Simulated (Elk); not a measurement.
## As: changing the volume of the cell

Symmetry: R-3m, No. 166, trigonal system. Conventional cell: a = 3.762 Å, b = 3.762 Å, c = 10.542 Å, α = 90.00°, β = 90.00°, γ = 120.00°. As (site symmetry 3m) has 3 As at 2.51 Å as nearest neighbours.

Kept alike: task band structure; functional PBEsol; k mesh 9 × 9 × 9; occupations fermi-dirac, width 0.05 eV; no spin polarisation. Program: Elk, all-electron APW+lo. The mesh is that of the run's cell of 2 atoms. No spin-orbit coupling.

| volume of cell, f (times the cell shown) | free energy over the lowest row (meV/atom) |
| --- | --- |
| 0.85 | 162.10 |
| 0.9 | 66.72 |
| 0.95 | 16.21 |
| 1 | 0.00 |
| 1.05 | 10.45 |
| 1.1 | 40.90 |

The cell shown is the unstrained one; x, y and z are its Cartesian axes; atoms keep their fractions. For a metal such a mesh leaves the last digits unconverged.

The free energy is lowest at 1, and 162.10 meV an atom higher at 0.85.

Cost: 6 timed runs behind this (PBEsol band structure; inputs of 2 atoms) took 60 to 68 s of wall time each (median 63 s), on 2 threads of Arm Neoverse V1. Launch command: `OMP_NUM_THREADS=2 elk`. The hosts were shared with other jobs.
